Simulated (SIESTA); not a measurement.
The system is TiO.

```xyz
2
Lattice="3.0310 0.0000 0.0000 -1.5155 2.6249 0.0000 0.0000 0.0000 3.2377" Properties=species:S:1:pos:R:3 pbc="T T T"
Ti    1.5155    0.8750    0.0000
O     0.0000    0.0000    1.6188
```

Base run:

- Program: SIESTA 5.4.2
- Functional: PBEsol
- Potentials or basis: PseudoDojo 0.4 standard (PBEsol files)
- Basis: TZP (energy shift 0.003 Ry; two zetas on semicore shells)
- Grid cutoff: 800 Ry
- Energy shift: 0.003 Ry
- k mesh: 10 × 10 × 8
- Occupations: fermi-dirac, width 0.05 eV
- Spin: no spin polarisation

Its results: band gap on the k mesh none (metal or under the smearing width); pressure -40.3 GPa.

Q: The run is repeated on the same cell with these changes: basis from TZP (energy shift 0.003 Ry; two zetas on semicore shells) to SZ (energy shift 0.003 Ry). What comes out?

A: Band gap on the k mesh none (metal or under the smearing width); pressure -45.3 GPa.

Caveats: the pressure on the cell as given is tens of GPa; the basis of atomic orbitals isn't converged, which shifts pressures, moduli and gaps; semilocal functionals often make such compounds metallic where correlation or magnetic order opens a gap, which also shifts bond lengths; the basis has no polarisation orbitals (some runs).

Cost: of two timed runs behind this (PBEsol band structure; inputs of 2 atoms), the shorter needed 30 s of wall time and the longer 2 min, on one thread of Intel Xeon Platinum 8375C (Ice Lake). Launch command: `siesta < TiO.fdf > TiO.out 2>&1`. The hosts were shared with other jobs.
